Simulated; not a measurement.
How TeRh stores the work of compression

Method: DFT PBEsol, scalar-relativistic, plane waves, PAW. (420 eV cutoff, 12×12×8 k-mesh, Gaussian smearing of 0.10 eV, no spin polarisation)

Starting point, cell and atoms relaxed:

```
Te Rh
1.0
     4.00692    0.00000    0.00000
    -2.00346    3.47009    0.00000
     0.00000    0.00000    5.60367
Te Rh
2 2
Direct
  0.33333 0.66667 0.25000
  0.66667 0.33333 0.75000
  0.00000 0.00000 0.00000
  0.00000 0.00000 0.50000
```

Cell and atoms were relaxed at each target pressure within the start's symmetry (P6_3/mmc), at zero temperature; other phases can be more stable under pressure. H = E + PV with P the target; E is the free energy at the smearing used, whose derivative the pressure is, per atom and counted from zero pressure.

```csv
P (GPa),V (Å³/atom),E − E0 (meV),H − H0 (meV)
0,19.479,0.0,0.0
2,19.226,1.6,241.6
5,18.870,9.2,598.1
10,18.356,33.1,1178.8
20,17.524,109.9,2297.5
40,16.321,330.3,4405.1
```

**Question.** Thermodynamics gives dH/dP = V along a relaxed path. Integrate V over P by the trapezoid rule and compare with the computed enthalpies.

**Answer.** With 1 eV/Å³ = 160.22 GPa, each step adds the mean volume times ΔP / 160.22:
| P (GPa) | ∫V dP (meV) | H − H0 (meV) | difference (meV) |
| --- | --- | --- | --- |
| 2 | 241.6 | 241.6 | 0.0 |
| 5 | 598.2 | 598.1 | 0.1 |
| 10 | 1179.1 | 1178.8 | 0.3 |
| 20 | 2298.9 | 2297.5 | 1.4 |
| 40 | 4411.3 | 4405.1 | 6.2 |

V(P) curves upward, so the trapezoid rule runs high; integrating a smooth curve through the same points (P as a polynomial of degree 4 in ln V) puts that excess at about 6.0 meV at 40 GPa, against the 6.2 meV found.

**Question.** At 40 GPa, how much of the enthalpy change is stored energy and how much is the PV term?

**Answer.** E rises by 330 meV/atom and PV is 40 × 16.321 / 160.22 = 4075 meV/atom, so PV makes 93 % of ΔH. So between rival structures at high pressure a small difference in volume can outweigh the difference in energy: 1 % of this volume is worth 40.7 meV/atom at this pressure.

**Question.** What bulk modulus do the lowest pressures give, and how is the compression shared among the axes?

**Answer.** From the pressures that the runs reached, -2.01 GPa (19.765 Å³) and 1.98 GPa (19.226 Å³), B = −ΔP/Δln V = 3.99 / 0.0277 = 144 GPa, a mean over that range. The linear compressibilities −Δln(length)/ΔP are 2.44 along a, 2.44 along b, 2.05 along c (in TPa⁻¹). With fixed angles they add up to 1/B: 6.93 against 6.93. Softest: a and b, at 35 % of the volume change per axis.

Time and hardware: 7 of the runs behind this (inputs of 4 atoms) needed 44 to 80 s of wall time each (median 47 s), on one thread of Arm Neoverse V1 or Intel Xeon Platinum 8259CL (Skylake/Cascade Lake). Of these: PBEsol cell relaxation, 80 s. Launch command: `dft run input.yaml --threads 1 --pin off --max-ram 2560MiB --backend cpu --events-out ev --progress --plain --runs-dir out`. The hosts were shared with other jobs. The program was a development build.
